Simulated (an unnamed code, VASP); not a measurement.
# Cross-check of PbF2 (Fluorocronite) between VASP and the unnamed code

One calculation is typed for both programs; each brings its own data sets. How far apart do they land? The cell is taken from a series of runs on this material, whose earlier steps may have relaxed, scaled, displaced or heated it; both programs get it as it stands.

Program: the unnamed code. Level of theory: plane waves, with VASP 6.6.1 beside it; LDA. Results are calculated unless marked as measured.

### Step 1. The structure

Symmetry: Fm-3m, No. 225, cubic system. The conventional cell has a = 5.940 Å, b = 5.940 Å, c = 5.940 Å, α = 90.00°, β = 90.00°, γ = 90.00°. Nearest to Pb lie 8 F at 2.57 Å. F has 4 Pb at 2.57 Å nearest. Farther neighbours and most contacts between anions are not listed.

### Step 2. The unnamed code: relaxation of cell and atoms, LDA

The unnamed code runs on its default PAW (the set named soft_2) files.

The relaxed volume is the usual yardstick between codes: in a stiff, nearly cubic crystal its relative difference is about their pressure difference at one cell divided by the bulk modulus.

input.yaml reads:

```yaml
crystal:
  lattice:
    - [0.0, 2.96985, 2.96985]
    - [2.96985, 0.0, 2.96985]
    - [2.96985, 2.96985, 0.0]
  atoms:
    - { symbol: Pb, position: [0.0, 0.0, 0.0] }
    - { symbol: F, position: [0.25, 0.25, 0.25] }
    - { symbol: F, position: [0.75, 0.75, 0.75] }
kpoints:
  mp_grid: { grid: [6, 6, 6] }
hamiltonian:
  xc: lda
scf:
  occupations: { method: gaussian, width: 0.02 }
output:
  forces: true
  stress: true
  eigenvalues: true
relax:
  adjacent_minimum: "off"
  f_tol: 0.005
  max_steps: 60
  cell: { stress_tol: 0.03 }
```

Launch:

```
> dft run input.yaml --threads 4 --pin off --max-ram 8192MiB --backend cpu --events-out ev --progress --plain --runs-dir out
```

Numbers of over 12 decimals in the logs are rounded to 6 here.

What it wrote:

```text
Engine: dft, aarch64-unknown-linux-gnu
Pseudopotentials: kind: paw
Pseudopotential: Pb, paw, valence charge 14, recommended cutoff 420 eV (normal), Pb.paw
Pseudopotential: F, paw, valence charge 7, recommended cutoff 420 eV (normal), F.paw
Functional definition: SPW92
  exchange = slater_x
  correlation = pw_c
Crystal: 3 atoms, lattice volume = 52.388 Å³
Basis set: ecut = 420 eV, 965 PW (Γ)
Bands: 18, of which v1, the nominal top of the filled ones, is band 14 counted from 1 (13 counted from 0)
Symmetry: 48 space group operations
Space group: Fm-3m (ITA 225), of the structure as read, at distance tolerance 3.7e-5 Å
k-points: 16 of 216
Non-local potential: Pb, projectors of the file, l = 0: 2, l = 1: 2, l = 2: 2, l = 3: 2
Non-local potential: F, projectors of the file, l = 0: 2, l = 1: 2, l = 2: 1
PAW form: soft (Blöchl's): semilocal exchange-correlation on the pseudo side does not see the compensation charge
PAW frozen core: Pb, regenerated for the run's functional, and the local potential with it (the file was generated under x = pbe(κ = 0.804, μ = 0.219515), c = pbe(β = 0.066725))
PAW frozen core: F, regenerated for the run's functional, and the local potential with it (the file was generated under x = pbe(κ = 0.804, μ = 0.219515), c = pbe(β = 0.066725))
PAW one-centre angular grid: Pb, 590 points (default); XC on 64 Gauss nodes
PAW one-centre angular grid: F, 110 points (default); XC on 64 Gauss nodes
Initial density: superposition of atomic densities (neutral atoms: chi_scale 0, normalization atom), corrected by the library's trained network
Initial wavefunctions: pseudopotential atomic-orbital guess
Functional: x = slater, c = lda
SCF iter   1: F=—  HF=-13191.252632 eV  |F-HF|=—  |Δ(HF+E_count)|=         —  Δρ=1.94e-2  dr2=1.52e-1  ethr=1.77e-3  ⟨swp⟩=6.1  Hψ=1424  notcnv=0
preconditioner: auto → none  [insulator: Δε(μ)=4.028 eV  Ē_g=16.660 eV  σ=0.020 eV  W_gap=1.00  n_scr=14 (ndim 8)  ℏωp=27.1 eV  f_vac=0.132  D(μ)=0.00/eV (n_scr^D=0)  ε∞_Penn≈3.7]
SCF iter   2: F=—  HF=-13191.230625 eV  |F-HF|=—  |Δ(HF+E_count)|=   2.20e-2  Δρ=1.47e-2  dr2=6.66e-2  ethr=5.44e-4  ⟨swp⟩=2.1  Hψ=705  notcnv=0
SCF iter   3: F=—  HF=-13191.211708 eV  |F-HF|=—  |Δ(HF+E_count)|=   1.89e-2  Δρ=1.42e-3  dr2=5.53e-4  ethr=2.38e-4  ⟨swp⟩=2.1  Hψ=518  notcnv=0
SCF iter   4: F=—  HF=-13191.211456 eV  |F-HF|=—  |Δ(HF+E_count)|=   2.51e-4  Δρ=3.30e-4  dr2=2.33e-5  ethr=1.97e-6  ⟨swp⟩=2.0  Hψ=647  notcnv=0
SCF iter   5: F=—  HF=-13191.211449 eV  |F-HF|=—  |Δ(HF+E_count)|=   7.34e-6  Δρ=4.88e-5  dr2=1.52e-6  ethr=8.32e-8  ⟨swp⟩=2.8  Hψ=513  notcnv=0
SCF iter   6: F=-13191.211448 eV  HF=-13191.211448 eV  |F-HF|=1.01e-8  |Δ(HF+E_count)|=   6.46e-7  Δρ=1.02e-5  dr2=3.39e-8  ethr=3.57e-10  ⟨swp⟩=6.3  Hψ=1344  notcnv=0
SCF 1 converged in 6 iterations: F = -13191.211448 eV  dr2 = 3.39e-8
  greatest PAW one-centre occupation: 0.984 electrons in one spin orbital (limit 2), on the Pb atom at site 0 (counted from 0), in its partial waves of l = 2
relax step   1: F+E_penalty+E_count = -13191.21144825 eV  Δ(F+E_penalty+E_count) = +0.000e0 eV  max|allowed force component| = 1.079e-17 eV/Å  Δτ_max = 0.0000 Å  P = -4.932 GPa  Ω = 52.388 Å³  (6 SCF iters, dr2 threshold 1.00e-7 eV, accepted)
[...]
relax step   5: F+E_penalty+E_count = -13191.27490191 eV  Δ(F+E_penalty+E_count) = +1.079e-4 eV  max|allowed force component| = 5.860e-17 eV/Å  Δτ_max = 0.0000 Å  P = +0.001 GPa  Ω = 49.281 Å³  energy of the carried Pulay correction = +1.319e-2 eV  (4 SCF iters, dr2 threshold 5.86e-9 eV, accepted)
[...]
relax step   6: F+E_penalty+E_count = -13191.26597474 eV  Δ(F+E_penalty+E_count) = +8.927e-3 eV  max|allowed force component| = 7.093e-17 eV/Å  Δτ_max = 0.0000 Å  P = -0.385 GPa  Ω = 49.281 Å³  stress off target by 3.85e-1 GPa  SCF on the basis re-selected at this cell (its energy is not comparable with the rows above)  (6 SCF iters)
[...]
relax step   7: F+E_penalty+E_count = -13191.26709675 eV  Δ(F+E_penalty+E_count) = -1.122e-3 eV  max|allowed force component| = 7.247e-17 eV/Å  Δτ_max = 0.0000 Å  P = +0.004 GPa  Ω = 49.073 Å³  energy of the carried Pulay correction = +8.731e-4 eV  (4 SCF iters, dr2 threshold 3.00e-7 eV, accepted)
[...]
relax step   8: F+E_penalty+E_count = -13191.26610311 eV  Δ(F+E_penalty+E_count) = +9.936e-4 eV  max|allowed force component| = 7.093e-17 eV/Å  Δτ_max = 0.0000 Å  P = -0.017 GPa  Ω = 49.073 Å³  stress off target by 1.70e-2 GPa  SCF on the basis re-selected at this cell (its energy is not comparable with the rows above)  (5 SCF iters)
basis re-selected at this cell: Δ(F+E_penalty+E_count) = +9.936e-4 eV, ΔP = -0.021 GPa vs the last step (what re-selecting the basis moved, of the pressure what is left beyond the Pulay correction that the steps carried, after the strain that the cell walked since its last selection, with what the two solves' SCF thresholds leave and, on support functions, any second-order correction that the steps lacked; it is no m [...]
SCF converged after 5 iterations
Free energy (F): -13191.266103 eV
Harris-Foulkes:  -13191.266103 eV  (|F-HF|=7.28e-12)
Internal energy: -13191.266103 eV  (E = F + TS)
E sigma→0 (E₀):  -13191.266103 eV
Fermi energy:    7.604881 eV
--- Per-component energies (eV) ---
  E_band       = -113.829640
  E_kinetic    = 696.982785
  E_local      = -2189.392669  (includes V_loc(G=0)·N_el)
  E_nonlocal   = 505.849437
  E_hartree    = 836.064331
  E_xc         = -376.446105
  E_vxc        = -336.869349  (∫ρ·V_xc dr)
  E_paw        = -10472.807160  (= ΣΔE_a)
  E_vpaw       = -462.532559  (= ΣTr[D̂ρ^β])
  E_aug_tail   = 0.004093  (compensation charges beyond the density's cutoff)
  E_ewald      = -2191.669604
  E_core_change = 0.148790  (= ΣΔE_core)
  E_smearing   = -0.000000  (= −TS)
  E_closure    = -0.000000  (closes the sum)
  Σ components = -13191.266103   (vs F -13191.266103, Δ=0.00e0)
--- Forces (eV/Å), atoms counted from 1 ---
  atom   1  Pb    -0.00000000     0.00000000     0.00000000
  atom   2  F      0.00000000     0.00000000     0.00000000
  atom   3  F     -0.00000000    -0.00000000    -0.00000000
  max |Σ_I F_I| component: 2.31e-17 eV/Å
--- Stress (GPa, compression-positive) ---
       -0.017012      -0.000000      -0.000000
       -0.000000      -0.017012      -0.000000
       -0.000000      -0.000000      -0.017012
  P = ⅓ Tr σ = -0.0170 GPa (-0.170 kbar)
--- Band table (eV; the first three rows and the last of 16) ---
  k-point 0: bands = [... 10 lower, 2.6304, 3.1392, 3.1392, 3.1392, 12.1384, 12.1384, 12.1384, 15.8959]
  k-point 1: bands = [... 10 lower, 2.5596, 3.0986, 3.0986, 3.9253, 11.2711, 12.3950, 12.3950, 17.4128]
  k-point 2: bands = [... 10 lower, 2.4211, 3.0185, 3.0185, 4.9875, 10.5042, 12.9260, 12.9260, 18.5523]
  k-point 15: bands = [... 10 lower, 2.9404, 3.5466, 3.6851, 5.4558, 10.6430, 12.4092, 12.9407, 15.0274]
--- Relaxed structure (6 steps of the walk, 5 accepted, 2 SCFs on fresh bases) ---
  F+E_penalty+E_count = -13191.26610311 eV   max|allowed force component| = 7.093e-17 eV/Å   (the final SCF, on the basis selected at the relaxed cell)
  cell:  # Å, volume = 49.0726 Å³
    - [0, 2.905826, 2.905826]
    - [2.905826, 0, 2.905826]
    - [2.905826, 2.905826, 0]
  atoms:
    - { symbol: Pb, position: [0, 0, 0] }
    - { symbol: F, position: [0.25, 0.25, 0.25] }
    - { symbol: F, position: [0.75, 0.75, 0.75] }
```

Run time: 2.3 s. Hardware: 4 threads of Arm Neoverse V2, shared host; peak memory 0.33 GiB.

In the SCF lines HF is the Harris–Foulkes energy and dr2 the Hartree energy of the density residual, in eV; the loop may stop once dr2 is under the threshold and the program's other checks hold. Hψ counts applications of the Hamiltonian.

### Step 3. VASP: relaxation of cell and atoms, LDA

The same cell, functional (in two slightly different forms), mesh and smearing now go to VASP, with its own data sets.

Lines of VASP's logs that name or quote its potential files are left out.

INCAR reads:

```
SYSTEM = PbF2
PREC = Accurate
ENCUT = 600
EDIFF = 1E-6
ISMEAR = 0
SIGMA = 0.02
LREAL = .FALSE.
LASPH = .TRUE.
NELM = 60
ALGO = Normal
ISIF = 3
LWAVE = .FALSE.
LCHARG = .FALSE.
IBRION = 2
NSW = 80
EDIFFG = -0.005
```

POSCAR reads:

```
PbF2
1.0
    0.0000000000      2.9698500000      2.9698500000
    2.9698500000      0.0000000000      2.9698500000
    2.9698500000      2.9698500000      0.0000000000
Pb F
1 2
Direct
    0.0000000000      0.0000000000      0.0000000000
    0.2500000000      0.2500000000      0.2500000000
    0.7500000000      0.7500000000      0.7500000000
```

KPOINTS reads:

```
regular mesh
0
G
  6 6 6
  0 0 0
```

PAW data sets: Pb_d and F (LDA family, release 64).

Launch:

```
> mpirun -np 1 vasp_std > vasp.out
```

What it wrote:

```text
[banner, memory and clock lines left out]
POSCAR found type information on POSCAR PbF
 POSCAR found :  2 types and       3 ions
 LDA part: xc-table for (Slater(with rela. corr.)+CA(PZ))
 , standard interpolation
 POSCAR, INCAR and KPOINTS ok, starting setup
 FFT: planning ... GRIDC
 FFT: planning ... GRID_SOFT
 FFT: planning ... GRID
 WAVECAR not read
 entering main loop
N       E                     dE             d eps       ncg     rms          rms(c)
DAV:   1     0.322194188287E+03    0.32219E+03   -0.16385E+04   576   0.197E+03
DAV:   2     0.115108702341E+02   -0.31068E+03   -0.30194E+03   650   0.486E+02
DAV:   3    -0.168611540380E+02   -0.28372E+02   -0.28134E+02   668   0.158E+02
DAV:   4    -0.177088645340E+02   -0.84771E+00   -0.84594E+00   656   0.286E+01
DAV:   5    -0.177370642973E+02   -0.28200E-01   -0.28198E-01   618   0.535E+00    0.750E+00
DAV:   6    -0.159891720476E+02    0.17479E+01   -0.96174E+00   760   0.263E+01    0.275E+00
DAV:   7    -0.159438333441E+02    0.45339E-01   -0.43682E-01   584   0.473E+00    0.146E+00
DAV:   8    -0.159118927018E+02    0.31941E-01   -0.10073E-01   618   0.368E+00    0.447E-01
DAV:   9    -0.159096238312E+02    0.22689E-02   -0.16899E-02   680   0.101E+00    0.896E-02
DAV:  10    -0.159099153701E+02   -0.29154E-03   -0.78670E-04   580   0.367E-01    0.288E-02
DAV:  11    -0.159098902012E+02    0.25169E-04   -0.77102E-05   618   0.107E-01    0.116E-02
DAV:  12    -0.159098917544E+02   -0.15532E-05   -0.34906E-05   724   0.719E-02    0.617E-03
DAV:  13    -0.159098909106E+02    0.84387E-06   -0.65812E-06   672   0.319E-02
   1 F= -.15909891E+02 E0= -.15909891E+02  d E =-.159099E+02
       N       E                     dE             d eps       ncg     rms          rms(c)
DAV:   1    -0.181508921978E+02   -0.22410E+01   -0.54020E+01   728   0.103E+02    0.107E+01
DAV:   2    -0.161562237611E+02    0.19947E+01   -0.99295E+00   602   0.331E+01    0.226E+00
DAV:   3    -0.159855818897E+02    0.17064E+00   -0.56812E-01   732   0.132E+01    0.968E-01
DAV:   4    -0.159634528778E+02    0.22129E-01   -0.13856E-01   666   0.593E+00    0.368E-01
DAV:   5    -0.159652175473E+02   -0.17647E-02   -0.30306E-02   642   0.207E+00    0.301E-01
DAV:   6    -0.159631708230E+02    0.20467E-02   -0.84891E-03   714   0.113E+00    0.551E-02
DAV:   7    -0.159631545490E+02    0.16274E-04   -0.79421E-04   616   0.301E-01    0.104E-02
DAV:   8    -0.159631552684E+02   -0.71935E-06   -0.23272E-05   656   0.535E-02    0.799E-03
DAV:   9    -0.159631543976E+02    0.87083E-06   -0.48726E-06   576   0.347E-02
   2 F= -.15963154E+02 E0= -.15963154E+02  d E =-.532635E-01
       N       E                     dE             d eps       ncg     rms          rms(c)
DAV:   1    -0.160245295494E+02   -0.61374E-01   -0.15539E+00   722   0.190E+01    0.173E+00
DAV:   2    -0.159709813677E+02    0.53548E-01   -0.24960E-01   604   0.532E+00    0.361E-01
DAV:   3    -0.159663436574E+02    0.46377E-02   -0.13547E-02   732   0.204E+00    0.156E-01
DAV:   4    -0.159656604390E+02    0.68322E-03   -0.38983E-03   660   0.100E+00    0.539E-02
DAV:   5    -0.159656780190E+02   -0.17580E-04   -0.53324E-04   636   0.311E-01    0.309E-02
DAV:   6    -0.159656483617E+02    0.29657E-04   -0.12548E-04   734   0.164E-01    0.738E-03
DAV:   7    -0.159656478086E+02    0.55310E-06   -0.10200E-05   628   0.322E-02    0.133E-03
DAV:   8    -0.159656478099E+02   -0.13083E-08   -0.36384E-07   292   0.750E-03
   3 F= -.15965648E+02 E0= -.15965648E+02  d E =-.557569E-01
[... lines that VASP prints between these steps are left out, but for these:]
 reached required accuracy - stopping structural energy minimisation
```

Parts of OUTCAR (step 3):

```text
 ion  position               nearest neighbor table
   1  0.000  0.000  0.000-   3 2.57   3 2.57   3 2.57   2 2.57   2 2.57   2 2.57   3 2.57   2 2.57

   2  0.250  0.250  0.250-   1 2.57   1 2.57   1 2.57   1 2.57
   3  0.750  0.750  0.750-   1 2.57   1 2.57   1 2.57   1 2.57

----------------------------------------------------------------------------------------

  volume of cell :      52.3882

  direct lattice vectors                    reciprocal lattice vectors
     0.000000000  2.969850000  2.969850000    -0.168358671  0.168358671  0.168358671
     2.969850000  0.000000000  2.969850000     0.168358671 -0.168358671  0.168358671
     2.969850000  2.969850000  0.000000000     0.168358671  0.168358671 -0.168358671

 Following reciprocal coordinates:
            Coordinates               Weight
  0.000000  0.000000  0.000000      1.000000
  0.166667  0.000000  0.000000      8.000000
  0.333333  0.000000  0.000000      8.000000
  0.500000  0.000000  0.000000      4.000000
  0.166667  0.166667  0.000000      6.000000
  0.333333  0.166667  0.000000     24.000000
  0.500000  0.166667  0.000000     24.000000
 -0.333333  0.166667  0.000000     24.000000
 -0.166667  0.166667  0.000000     12.000000
  0.333333  0.333333  0.000000      6.000000
  0.500000  0.333333  0.000000     24.000000
 -0.333333  0.333333  0.000000     12.000000
  0.500000  0.500000  0.000000      3.000000
  0.500000  0.333333  0.166667     24.000000
 -0.333333  0.333333  0.166667     24.000000
 -0.333333  0.500000  0.166667     12.000000
   k-points           NKPTS =     16   k-points in BZ     NKDIM =     16   number of bands    NBANDS=     18
   number of dos      NEDOS =    301   number of ions     NIONS =      3
   total plane-waves  NPLWV =  46656
   dimension x,y,z NGX =    36 NGY =   36 NGZ =   36
   dimension x,y,z NGXF=    72 NGYF=   72 NGZF=   72
   ions per type =               1   2
[...]
17       9.2736      0.00000
     18      14.0751      0.00000

 k-point     6 :       0.3333    0.1667    0.0000
  band No.  band energies     occupation
      1     -18.7427      2.00000
      2     -18.3431      2.00000
      3     -12.1042      2.00000
      4     -12.1008      2.00000
      5     -12.0603      2.00000
      6     -12.0311      2.00000
      7     -11.9619      2.00000
      8      -3.8415      2.00000
      9      -1.3189      2.00000
     10      -1.2563      2.00000
     11      -0.2620      2.00000
     12      -0.1459      2.00000
     13       0.0887      2.00000
     14       1.5281      2.00000
     15       7.1971      0.00000
     16       9.4931      0.00000
     17       9.7007      0.00000
     18      13.5264      0.00000

 k-point     7 :       0.5000    0.1667    0.0000
  band No.  band energies     occupation
      1     -18.5954      2.00000
      2     -18.4738      2.00000
      3     -12.1007      2.00000
      4     -12.0957      2.00000
      5     -12.0231      2.00000
      6     -12.0209      2.00000
      7     -11.8871      2.00000
      8      -4.2344      2.00000
      9      -1.5023      2.00000
     10      -1.2515      2.00000
     11      -0.6330      2.00000
     12      -0.0181      2.00000
     13      -0.0123      2.00000
     14       2.1752      2.00000
     15       7.2913      0.00000
     16       9.3605      0.00000
     17      10.0348      0.00000
     18      13.1892      0.00000

 k-point     8 :      -0.3333    0.1667    0.0000
  band No.  band energies     occupation
      1     -18.6400      2.00000
      2     -18.4340      2.00000
      3     -12.1031      2.00000
      4     -12.0939      2.00000
      5     -12.0440      2.00000
      6     -12.0091      2.00000
      7     -11.9105      2.00000
      8      -4.1288      2.00000
      9      -1.4122      2.00000
     10      -0.9734      2.00000
     11      -0.9242      2.00000
     12      -0.1969      2.00000
     13       0.1367      2.00000
     14       2.0564      2.00000
     15       7.3935      0.00000
     16       9.2561      0.00000
     17       9.9402      0.00000
     18      13.7327      0.00000

------------------------ aborting loop because EDIFF is reached ----------------------------------------

  FORCE on cell =-STRESS in cart. coord.  units (eV):
  Direction    XX          YY          ZZ          XY          YZ          ZX
  --------------------------------------------------------------------------------------
  augment   156.48002   156.48002   156.48002    -0.00004    -0.00004    -0.00004
  -------------------------------------------------------------------------------------
  Total        0.0017024      0.0017024      0.0017024      0.0000000      0.0000000     -0.0000000
  in kB        0.0556393      0.0556393      0.0556393      0.0000000      0.0000000     -0.0000000
  external PRESSURE =       0.0556393 kB  Pullay stress =       0.0000000 kB

 VOLUME and BASIS-vectors are now :
 -----------------------------------------------------------------------------
  energy-cutoff  :      600.00
  volume of cell :       49.02
      direct lattice vectors                 reciprocal lattice vectors
    -0.000000000  2.904801547  2.904801547    -0.172128798  0.172128798  0.172128798
     2.904801547 -0.000000000  2.904801547     0.172128798 -0.172128798  0.172128798
     2.904801547  2.904801547  0.000000000     0.172128798  0.172128798 -0.172128798

 POSITION                                       TOTAL-FORCE (eV/Angst)
 -----------------------------------------------------------------------------------
      0.00000      0.00000      0.00000         0.000000      0.000000     -0.000000
      1.45240      1.45240      1.45240        -0.000000      0.000000      0.000000
      4.35720      4.35720      4.35720         0.000000     -0.000000     -0.000000
 -----------------------------------------------------------------------------------
    total drift:                                0.000000      0.000000      0.000000

  FREE ENERGIE OF THE ION-ELECTRON SYSTEM (eV)
  ---------------------------------------------------
  free  energy   TOTEN  =       -15.9656478099 eV

  energy  without entropy=      -15.9656478099  energy(sigma->0) =      -15.96564781

 reached required accuracy - stopping structural energy minimisation

[... 8 further parts left out ...]
```

CONTCAR:

```
PbF2
   1.00000000000000
    -0.0000000000000000    2.9048015470795452    2.9048015470795452
     2.9048015470795452   -0.0000000000000000    2.9048015470795452
     2.9048015470795452    2.9048015470795452    0.0000000000000000
  Pb              F
     1     2
Direct
     0.0000000000000000    0.0000000000000000    0.0000000000000000
     0.2500000000000000    0.2500000000000000    0.2500000000000000
     0.7500000000000000    0.7500000000000000    0.7500000000000000
```

### Step 4. Comparison

Known differences besides the potentials themselves: the two LDA forms differ slightly; the cutoff is 420 eV in the unnamed code and 600 eV in VASP; VASP's log shows a relativistic correction to its local exchange, the unnamed code's none; the unnamed code adds a Pulay correction to the stress that steers its cell, VASP none. Total energies have different zeros and are not compared.

Compared:

```
                                         quantity  unnamed  VASP  difference
                                      volume (Å³)   49.07  49.02     +0.11 %
edge a after relaxation, in the typed setting (Å)   4.109  4.108     +0.04 %
```

### Step 5. What came out

```json
{"difference in volume (relaxation of cell and atoms, LDA)": "0.11 %"}
```

The difference in volume is 0.11 % (relaxation of cell and atoms, LDA), within the 1.2 % picked in this series as the mark of a large difference, as far as the stopping tolerances let one tell. Such differences can come from data sets, numerical settings and the points named under the comparisons, not from the functional's error against experiment.

[Lines on the potential files, build, host, timing and source positions are cut from VASP's logs without a mark.]

[Logs are printed without paths, hosts, clocks, repeated set-up lines and the standing remarks that a program may print on its own settings, such as how far it seeks lower states.]

[Hosts, paths, dates, database ids (printed as entryN), source tags and the programs' standing remarks are cut or masked in the printed files.]

[VASP runs that did not converge can be left out without a line of their own.]
